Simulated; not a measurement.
## RbCl: input, output and frames of a trajectory

These are results of DFT PBEsol, scalar-relativistic, plane waves, PAW, not measurements. Cutoff 420 eV, Γ-centred 1×1×1 k-points, Fermi–Dirac smearing of 0.1 eV. The mesh is coarse. No spin polarisation.

16 atoms, starting at 1.04 times the perfect crystal's volume (space group Pm-3m, the cell as given, not relaxed at this level); Langevin thermostat at 1200 K (friction 0.005 fs⁻¹), fixed cell; 131 steps of 3 fs. The run is short and not equilibrated.

The calculation finished and met its thresholds.

Command:
```bash
dft run input.yaml --threads 4 --pin off --max-ram 5120MiB --backend cpu --events-out ev --progress --plain --runs-dir out
```

Input:
```yaml
crystal:
  lattice:
    - [0.0, 0.0, 7.9755310707]
    - [7.9755310707, 0.0, 0.0]
    - [0.0, 7.9755310707, 0.0]
  atoms:
    - { symbol: Rb, position: [0.0, 0.0, 0.0] }
    - { symbol: Rb, position: [0.5, 0.0, 0.0] }
    - { symbol: Rb, position: [0.0, 0.0, 0.5] }
    - { symbol: Rb, position: [0.5, 0.0, 0.5] }
    - { symbol: Rb, position: [0.0, 0.5, 0.0] }
    - { symbol: Rb, position: [0.5, 0.5, 0.0] }
    - { symbol: Rb, position: [0.0, 0.5, 0.5] }
    - { symbol: Rb, position: [0.5, 0.5, 0.5] }
    - { symbol: Cl, position: [0.25, 0.25, 0.25] }
    - { symbol: Cl, position: [0.75, 0.25, 0.25] }
    - { symbol: Cl, position: [0.25, 0.25, 0.75] }
    - { symbol: Cl, position: [0.75, 0.25, 0.75] }
    - { symbol: Cl, position: [0.25, 0.75, 0.25] }
    - { symbol: Cl, position: [0.75, 0.75, 0.25] }
    - { symbol: Cl, position: [0.25, 0.75, 0.75] }
    - { symbol: Cl, position: [0.75, 0.75, 0.75] }
basis:
  ecutwfc: 420
kpoints:
  mp_grid: { grid: [1, 1, 1], shift: [0.0, 0.0, 0.0] }
hamiltonian:
  xc: pbesol
scf:
  occupations: { method: fermi_dirac, width: 0.1034 }
  lower_state_search: "off"
  convergence: { dr2_threshold: 1.0e-07 }
output:
  forces: true
  stress: true
md:
  timestep: 3.0
  n_steps: 131
  ensemble: nvt_langevin
  temperature: 1200.0
  initial_velocities: maxwell_boltzmann
  seed: 76738
  friction: 0.005
```

Output (its end):
```
...
SCF converged after 6 iterations
Free energy (F): -34249.281511 eV
Harris-Foulkes:  -34249.281511 eV  (|F-HF|=2.02e-8)
Internal energy: -34249.281511 eV  (E = F + TS)
E sigma→0 (E₀):  -34249.281511 eV
Entropy (-TS):   -0.000000 eV (-0.000 meV/atom)
Fermi energy:    4.672292 eV
--- Per-component energies (eV) ---
  E_band       = -740.949580
  E_kinetic    = 2850.363563
  E_local      = -6248.618998  (includes V_loc(G=0)·N_el)
  E_nonlocal   = 1629.904289
  E_hartree    = 1693.747194
  E_xc         = -1893.177075
  E_vxc        = -2076.109372  (∫ρ·V_xc dr)
  E_paw        = -25689.182875  (= ΣΔE_a)
  E_vpaw       = -283.982844  (= ΣTr[D̂ρ^β])
  E_aug_tail   = 0.000736  (compensation charges beyond the density's cutoff)
  E_ewald      = -6593.935168
  E_core_change = 1.616823  (= ΣΔE_core)
  E_smearing   = -0.000000  (= −TS)
  E_closure    = 0.000000  (closes the sum)
  Σ components = -34249.281511   (vs F -34249.281511, Δ=0.00e0)
--- Forces (eV/Å), atoms counted from 1 ---
  atom   1  Rb    -0.31404471    -0.15967710     0.53694645
  atom   2  Rb     1.35308989    -0.02046987    -1.46746845
  atom   3  Rb     0.69844768    -0.82850122    -0.05935398
  atom   4  Rb    -0.10883086     1.41728678    -1.15622003
  atom   5  Rb     0.16102784     0.13430100    -0.11389468
  atom   6  Rb    -0.55342916     0.05781336    -0.16573375
  atom   7  Rb    -0.18387441    -0.17375139    -0.19902491
  atom   8  Rb    -0.11014138    -0.35852914    -0.03270395
  atom   9  Cl     0.06687241     0.21104821     0.30636454
  atom  10  Cl     1.10207973    -0.46978930     0.53535975
  atom  11  Cl     0.27806462    -0.09572566     0.14366536
  atom  12  Cl     0.36681996     0.13878148    -0.11014962
  atom  13  Cl    -0.25875022     0.25782172    -0.56420601
  atom  14  Cl    -0.93542532     0.19735973     1.05081709
  atom  15  Cl    -1.17434097     0.28490466     0.42527675
  atom  16  Cl    -0.38756411    -0.59286828     0.87032595
  max |Σ_I F_I| component: 4.98e-6 eV/Å
--- Stress (GPa, compression-positive) ---
        2.055027      -0.245118      -0.506956
       -0.245118       3.387526      -0.993967
       -0.506956      -0.993967       3.011535
  P = ⅓ Tr σ = 2.8180 GPa (28.180 kbar)
--- MD trajectory: 131 steps, t = 0.0 → 393.0 fs ---
  final state: T = 1426.0 K   F+E_penalty+E_count = -34249.28151091 eV   E_kin = 2.949244 eV
```

Frames along the run (Å, eV/Å; dE is the potential energy from the first frame):

```xyz
16
Lattice="0.000 0.000 7.976 7.976 0.000 0.000 0.000 7.976 0.000" Properties=species:S:1:pos:R:3:forces:R:3 pbc="T T T" time_fs=0.00 dE_eV=0.0000 T_K=1125
Rb    0.000    0.000    0.000    0.000    0.000    0.000
Rb    0.000    0.000    3.988    0.000    0.000    0.000
Rb    0.000    3.988    0.000    0.000    0.000    0.000
Rb    0.000    3.988    3.988    0.000    0.000    0.000
Rb    3.988    0.000    0.000    0.000    0.000    0.000
Rb    3.988    0.000    3.988    0.000    0.000    0.000
Rb    3.988    3.988    0.000    0.000    0.000    0.000
Rb    3.988    3.988    3.988    0.000    0.000    0.000
Cl    1.994    1.994    1.994    0.000    0.000    0.000
Cl    1.994    1.994    5.982    0.000    0.000    0.000
Cl    1.994    5.982    1.994    0.000    0.000    0.000
Cl    1.994    5.982    5.982    0.000    0.000    0.000
Cl    5.982    1.994    1.994    0.000    0.000    0.000
Cl    5.982    1.994    5.982    0.000    0.000    0.000
Cl    5.982    5.982    1.994    0.000    0.000    0.000
Cl    5.982    5.982    5.982    0.000    0.000    0.000
16
Lattice="0.000 0.000 7.976 7.976 0.000 0.000 0.000 7.976 0.000" Properties=species:S:1:pos:R:3:forces:R:3 pbc="T T T" time_fs=30.00 dE_eV=0.2853 T_K=814
Rb   -0.070   -0.111   -0.150   -0.093    0.112    0.081
Rb    0.093   -0.054    3.934   -0.204    0.092   -0.094
Rb    0.054    3.963    0.126   -0.058   -0.094    0.046
Rb    0.009    4.058    4.133    0.052   -0.152   -0.125
Rb    3.843    0.116    0.116    0.170   -0.134    0.030
Rb    3.813    0.019    4.055    0.325    0.091   -0.054
Rb    4.005    4.030   -0.080    0.113   -0.046    0.061
Rb    4.010    4.090    3.999    0.116   -0.199   -0.012
Cl    2.049    1.955    1.987   -0.140    0.035    0.169
Cl    2.108    1.914    6.091   -0.371    0.194   -0.132
Cl    2.296    5.825    2.068   -0.445    0.081   -0.084
Cl    2.132    6.031    5.900   -0.195   -0.098    0.106
Cl    6.083    1.879    1.795    0.118    0.116    0.227
Cl    5.782    1.761    6.119    0.229    0.126   -0.266
Cl    5.913    5.950    1.933    0.286   -0.032    0.037
Cl    6.108    5.884    5.896    0.096   -0.094    0.009
16
Lattice="0.000 0.000 7.976 7.976 0.000 0.000 0.000 7.976 0.000" Properties=species:S:1:pos:R:3:forces:R:3 pbc="T T T" time_fs=60.00 dE_eV=0.8239 T_K=981
Rb   -0.168   -0.222   -0.324   -0.031    0.253    0.186
Rb    0.157   -0.013    3.839   -0.289    0.046   -0.142
Rb   -0.009    3.971    0.213    0.061   -0.203    0.083
Rb    0.117    4.073    4.257    0.240   -0.216   -0.211
Rb    3.713    0.237    0.266    0.348   -0.489   -0.148
Rb    3.733   -0.001    4.140    0.541    0.374   -0.224
Rb    4.099    4.011   -0.138   -0.027    0.021    0.118
Rb    4.145    4.189    4.004    0.388   -0.618    0.271
Cl    1.989    1.950    1.910   -0.257    0.143    0.475
Cl    2.065    1.957    6.170   -0.481    0.232   -0.277
Cl    2.390    5.614    2.306   -0.870    0.445   -0.547
Cl    2.302    6.092    5.892   -0.445   -0.261    0.434
Cl    6.180    1.699    1.681    0.109    0.237    0.372
Cl    5.653    1.615    6.188    0.249    0.204   -0.421
Cl    5.896    5.935    1.865    0.330   -0.056    0.006
Cl    6.157    5.824    5.829    0.133   -0.112    0.025
16
Lattice="0.000 0.000 7.976 7.976 0.000 0.000 0.000 7.976 0.000" Properties=species:S:1:pos:R:3:forces:R:3 pbc="T T T" time_fs=90.00 dE_eV=1.0904 T_K=1135
Rb   -0.226   -0.270   -0.548    0.037    0.223    0.320
Rb    0.126    0.009    3.765   -0.206   -0.077   -0.075
Rb   -0.027    3.951    0.385    0.332   -0.275   -0.103
Rb    0.336    4.078    4.386    0.194   -0.274   -0.206
Rb    3.595    0.304    0.460    0.621   -0.755   -0.613
Rb    3.777    0.005    4.144    0.233    0.201   -0.058
Rb    4.198    3.986   -0.175   -0.203    0.043    0.015
Rb    4.346    4.248    3.964    0.206   -0.836    0.082
Cl    1.871    1.912    1.960   -0.211    0.421    0.660
Cl    1.818    2.010    6.157   -0.150    0.020   -0.076
Cl    2.314    5.513    2.505   -0.682    0.608   -0.732
Cl    2.327    6.102    6.011   -0.188   -0.132    0.401
Cl    6.350    1.540    1.636   -0.247    0.259    0.358
Cl    5.500    1.479    6.212    0.094    0.317   -0.346
Cl    5.966    5.850    1.679   -0.024    0.109    0.110
Cl    6.182    5.767    5.626    0.193    0.147    0.263
16
Lattice="0.000 0.000 7.976 7.976 0.000 0.000 0.000 7.976 0.000" Properties=species:S:1:pos:R:3:forces:R:3 pbc="T T T" time_fs=120.00 dE_eV=1.4725 T_K=885
Rb   -0.238   -0.298   -0.783   -0.042    0.123    0.694
Rb    0.110    0.003    3.654   -0.259   -0.480    0.234
Rb   -0.064    3.922    0.558    0.625   -0.299   -0.341
Rb    0.513    4.057    4.531    0.123   -0.120   -0.393
Rb    3.555    0.325    0.603    0.309   -0.500   -0.528
Rb    3.846    0.046    4.139   -0.094   -0.125    0.064
Rb    4.238    3.944   -0.191   -0.259    0.118   -0.035
Rb    4.565    4.205    3.932   -0.839   -0.899   -0.688
Cl    1.661    1.945    2.166    0.721    0.375    0.181
Cl    1.605    1.942    6.162    0.342   -0.192    0.258
Cl    2.141    5.553    2.491    0.158    0.398   -0.313
Cl    2.243    6.112    6.202    0.298   -0.114    0.148
Cl    6.432    1.472    1.647   -0.766    0.219    0.123
Cl    5.498    1.421    6.197   -0.176    0.497   -0.214
Cl    5.994    5.794    1.644   -0.403    0.361    0.081
Cl    6.254    5.726    5.415    0.262    0.637    0.728
16
Lattice="0.000 0.000 7.976 7.976 0.000 0.000 0.000 7.976 0.000" Properties=species:S:1:pos:R:3:forces:R:3 pbc="T T T" time_fs=150.00 dE_eV=1.6672 T_K=694
Rb   -0.289   -0.253   -0.881   -0.015    0.094    0.966
Rb    0.061   -0.036    3.542   -0.210   -0.453    0.180
Rb   -0.031    3.850    0.632    0.343    0.182   -0.648
Rb    0.683    4.030    4.645   -0.425    0.931   -0.526
Rb    3.552    0.257    0.706   -0.054   -0.285   -0.452
Rb    3.930    0.071    4.158   -0.176   -0.233    0.230
Rb    4.307    3.909   -0.170   -0.332    0.233   -0.022
Rb    4.697    4.077    3.901   -0.635   -0.610   -0.442
Cl    1.514    2.212    2.389    1.273   -0.359   -0.001
Cl    1.495    1.887    6.085    0.780   -0.740    0.726
Cl    1.986    5.677    2.405    0.426    0.392   -0.072
Cl    2.209    6.144    6.374    0.491   -0.137    0.056
Cl    6.310    1.528    1.637   -0.758    0.057    0.175
Cl    5.558    1.614    6.162   -0.307    0.379   -0.296
Cl    5.960    5.740    1.691   -0.331    0.446   -0.055
Cl    6.272    5.851    5.401   -0.071    0.104    0.181
16
Lattice="0.000 0.000 7.976 7.976 0.000 0.000 0.000 7.976 0.000" Properties=species:S:1:pos:R:3:forces:R:3 pbc="T T T" time_fs=180.00 dE_eV=1.2508 T_K=1034
Rb   -0.412   -0.152   -0.937   -0.106   -0.141    1.078
Rb   -0.053   -0.161    3.428   -0.161    0.209    0.037
Rb    0.086    3.833    0.587   -0.112    0.431   -0.501
Rb    0.764    4.054    4.692   -0.369    0.631    0.049
Rb    3.575    0.178    0.717   -0.284   -0.233   -0.448
Rb    4.000    0.067    4.207   -0.297   -0.292    0.155
Rb    4.315    3.920   -0.158   -0.338    0.326    0.137
Rb    4.781    3.908    3.904   -0.517   -0.208   -0.606
Cl    1.612    2.416    2.496    0.994   -0.892   -0.051
Cl    1.533    1.718    6.187    0.782    0.129    0.212
Cl    1.970    5.943    2.360    0.341   -0.022    0.049
Cl    2.163    6.109    6.500    0.343   -0.157    0.065
Cl    6.068    1.636    1.649   -0.152    0.218    0.215
Cl    5.601    1.896    6.020   -0.007    0.048   -0.140
Cl    5.845    5.877    1.760   -0.010    0.103   -0.225
Cl    6.192    5.905    5.430   -0.105   -0.151   -0.027
16
Lattice="0.000 0.000 7.976 7.976 0.000 0.000 0.000 7.976 0.000" Properties=species:S:1:pos:R:3:forces:R:3 pbc="T T T" time_fs=213.00 dE_eV=1.2146 T_K=1152
Rb   -0.554   -0.043   -0.906    0.069    0.128    0.894
Rb   -0.247   -0.286    3.348   -0.135    0.965    0.354
Rb    0.187    3.920    0.469    0.155   -0.003    0.176
Rb    0.813    4.145    4.781   -0.172   -0.313   -0.444
Rb    3.604    0.060    0.650   -0.380    0.174   -0.390
Rb    4.030    0.021    4.292   -0.459   -0.130    0.005
Rb    4.319    4.092   -0.062   -0.141   -0.132   -0.045
Rb    4.876    3.772    3.795   -0.977    1.114   -1.336
Cl    2.033    2.331    2.513    0.147   -0.008   -0.043
Cl    1.695    1.591    6.324    0.409    0.391    0.030
Cl    1.930    6.211    2.394    0.383   -0.631   -0.022
Cl    2.224    5.956    6.574    0.108    0.089    0.212
Cl    5.815    1.824    1.700    0.452    0.077   -0.184
Cl    5.713    2.175    5.722    0.658   -0.864    1.312
Cl    5.777    6.171    1.806   -0.031   -0.426   -0.399
Cl    6.144    5.936    5.509   -0.085   -0.429   -0.120
16
Lattice="0.000 0.000 7.976 7.976 0.000 0.000 0.000 7.976 0.000" Properties=species:S:1:pos:R:3:forces:R:3 pbc="T T T" time_fs=243.00 dE_eV=1.6120 T_K=996
Rb   -0.584   -0.011   -0.725    0.217    0.339    0.360
Rb   -0.399   -0.346    3.309    0.355    1.178    0.804
Rb    0.273    3.970    0.409    0.133   -0.189    0.225
Rb    0.861    4.245    4.788   -0.267   -0.794   -0.729
Rb    3.615   -0.013    0.560   -0.370    0.780   -0.500
Rb    4.033   -0.043    4.398   -0.355    0.143    0.064
Rb    4.361    4.214    0.059   -0.094   -0.405   -0.337
Rb    4.824    3.831    3.639   -0.677    1.034    0.049
Cl    2.466    2.227    2.575   -0.564    0.245   -0.060
Cl    1.909    1.543    6.339   -0.182    0.255    0.081
Cl    2.013    6.395    2.437   -0.052   -0.814    0.150
Cl    2.279    5.801    6.636    0.016    0.441    0.318
Cl    5.694    2.049    1.681    1.106   -0.704   -0.626
Cl    5.847    2.304    5.720    0.511   -0.596    0.698
Cl    5.685    6.366    1.765    0.084   -0.838   -0.353
Cl    6.141    5.842    5.671    0.138   -0.075   -0.144
16
Lattice="0.000 0.000 7.976 7.976 0.000 0.000 0.000 7.976 0.000" Properties=species:S:1:pos:R:3:forces:R:3 pbc="T T T" time_fs=273.00 dE_eV=2.1434 T_K=940
Rb   -0.556    0.054   -0.566    0.146    0.119   -0.075
Rb   -0.413   -0.324    3.325    0.106    0.944    0.811
Rb    0.347    3.999    0.398   -0.024   -0.107    0.062
Rb    0.922    4.221    4.743   -0.271   -0.668   -0.404
Rb    3.592    0.012    0.429    0.065    0.414    0.198
Rb    4.023   -0.022    4.438    0.076   -0.094    0.182
Rb    4.448    4.307    0.165   -0.354   -0.630   -0.779
Rb    4.748    3.960    3.516    0.713    0.989    0.956
Cl    2.870    2.187    2.730   -1.682   -0.383   -0.459
Cl    2.106    1.366    6.313   -0.711    0.552   -0.114
Cl    2.059    6.411    2.558    0.014   -0.686   -0.071
Cl    2.442    5.689    6.663   -0.439    0.386   -0.034
Cl    5.770    2.158    1.444    1.342   -0.926    0.164
Cl    6.047    2.376    5.930    0.198   -0.289   -0.331
Cl    5.786    6.349    1.580    0.386   -0.112    0.223
Cl    6.109    5.703    5.837    0.436    0.494   -0.329
16
Lattice="0.000 0.000 7.976 7.976 0.000 0.000 0.000 7.976 0.000" Properties=species:S:1:pos:R:3:forces:R:3 pbc="T T T" time_fs=303.00 dE_eV=2.2422 T_K=1023
Rb   -0.514    0.224   -0.477    0.431   -0.539   -0.608
Rb   -0.428   -0.285    3.459    0.383    0.694    0.679
Rb    0.417    3.970    0.442    0.172    0.183   -0.064
Rb    0.977    4.127    4.660   -0.271   -0.565    0.075
Rb    3.625    0.001    0.345    0.369    0.088    0.811
Rb    3.969    0.021    4.489    0.687   -0.705   -0.138
Rb    4.584    4.379    0.211   -0.294   -1.150   -0.685
Rb    4.707    4.129    3.504    0.355    0.157    0.510
Cl    2.870    2.047    2.773   -0.868    0.201   -0.668
Cl    2.208    1.224    6.243   -1.325    0.986    0.075
Cl    2.083    6.145    2.653    0.026   -0.132   -0.247
Cl    2.568    5.607    6.686   -0.698    0.211   -0.342
Cl    6.128    2.089    1.227    0.106   -0.151    1.240
Cl    6.129    2.460    6.002    0.063   -0.392   -0.737
Cl    6.027    6.342    1.490    0.343    0.151    0.365
Cl    6.135    5.614    5.765    0.521    0.960   -0.265
16
Lattice="0.000 0.000 7.976 7.976 0.000 0.000 0.000 7.976 0.000" Properties=species:S:1:pos:R:3:forces:R:3 pbc="T T T" time_fs=333.00 dE_eV=1.8089 T_K=1231
Rb   -0.433    0.354   -0.476    0.959   -1.254   -1.151
Rb   -0.454   -0.115    3.689    0.608    0.403    0.212
Rb    0.417    3.983    0.447    0.588    0.553   -0.140
Rb    1.022    3.914    4.648   -0.412   -0.420    0.240
Rb    3.686   -0.064    0.380   -0.034    0.308    0.411
Rb    4.040    0.036    4.547    0.162   -0.347   -0.123
Rb    4.679    4.352    0.249   -0.169   -0.649   -0.700
Rb    4.662    4.258    3.540    0.007   -0.501    0.179
Cl    2.629    1.911    2.683   -0.076    0.288   -0.408
Cl    2.125    1.341    6.212   -0.442    0.492    0.239
Cl    2.115    5.862    2.753    0.085    0.422   -0.450
Cl    2.513    5.653    6.659   -0.130   -0.014   -0.067
Cl    6.492    2.027    1.301   -1.006    0.629    1.768
Cl    6.251    2.396    5.923   -0.324   -0.018   -0.680
Cl    6.287    6.515    1.389   -0.188   -0.611    0.431
Cl    6.215    5.670    5.538    0.373    0.720    0.239
16
Lattice="0.000 0.000 7.976 7.976 0.000 0.000 0.000 7.976 0.000" Properties=species:S:1:pos:R:3:forces:R:3 pbc="T T T" time_fs=363.00 dE_eV=1.8239 T_K=1424
Rb   -0.313    0.385   -0.565    0.145   -0.376   -0.083
Rb   -0.487    0.071    3.932    0.991    0.448   -0.765
Rb    0.380    4.104    0.381    0.603    0.306   -0.030
Rb    0.984    3.634    4.649   -0.382    0.687   -0.600
Rb    3.693   -0.123    0.505   -0.009    0.094    0.088
Rb    4.124    0.045    4.597   -0.505    0.017   -0.044
Rb    4.742    4.282    0.190   -0.086   -0.190   -0.394
Rb    4.642    4.312    3.649   -0.097   -0.847   -0.106
Cl    2.439    1.749    2.491    0.146    0.256    0.099
Cl    1.963    1.539    6.258    1.025   -0.218    0.239
Cl    2.222    5.741    2.673    0.058    0.300   -0.261
Cl    2.457    5.646    6.585    0.236    0.095   -0.066
Cl    6.597    2.138    1.581   -0.652    0.080    0.577
Cl    6.324    2.304    5.744   -0.732    0.327   -0.247
Cl    6.710    6.608    1.310   -0.895   -1.054    0.712
Cl    6.379    5.807    5.290    0.154    0.075    0.880
16
Lattice="0.000 0.000 7.976 7.976 0.000 0.000 0.000 7.976 0.000" Properties=species:S:1:pos:R:3:forces:R:3 pbc="T T T" time_fs=393.00 dE_eV=2.2317 T_K=1426
Rb   -0.202    0.325   -0.626   -0.314   -0.160    0.537
Rb   -0.441    0.249    4.088    1.353   -0.020   -1.467
Rb    0.412    4.276    0.357    0.698   -0.829   -0.059
Rb    0.841    3.414    4.586   -0.109    1.417   -1.156
Rb    3.670   -0.196    0.597    0.161    0.134   -0.114
Rb    4.130   -0.002    4.632   -0.553    0.058   -0.166
Rb    4.850    4.272    0.082   -0.184   -0.174   -0.199
Rb    4.585    4.250    3.752   -0.110   -0.359   -0.033
Cl    2.310    1.748    2.328    0.067    0.211    0.306
Cl    2.062    1.723    6.352    1.102   -0.470    0.535
Cl    2.331    5.806    2.439    0.278   -0.096    0.144
Cl    2.434    5.673    6.467    0.367    0.139   -0.110
Cl    6.464    2.239    2.066   -0.259    0.258   -0.564
Cl    6.257    2.339    5.511   -0.935    0.197    1.051
Cl    7.047    6.452    1.461   -1.174    0.285    0.425
Cl    6.578    5.920    5.249   -0.388   -0.593    0.870
```

Wall time of the runs with 16 atoms in the input: PBEsol single point, 0.78 s; PBEsol dynamics run, 64 s. They ran on 4 threads (processor not recorded). The times give a sense of scale, and aren't a controlled comparison. The program was a development build.
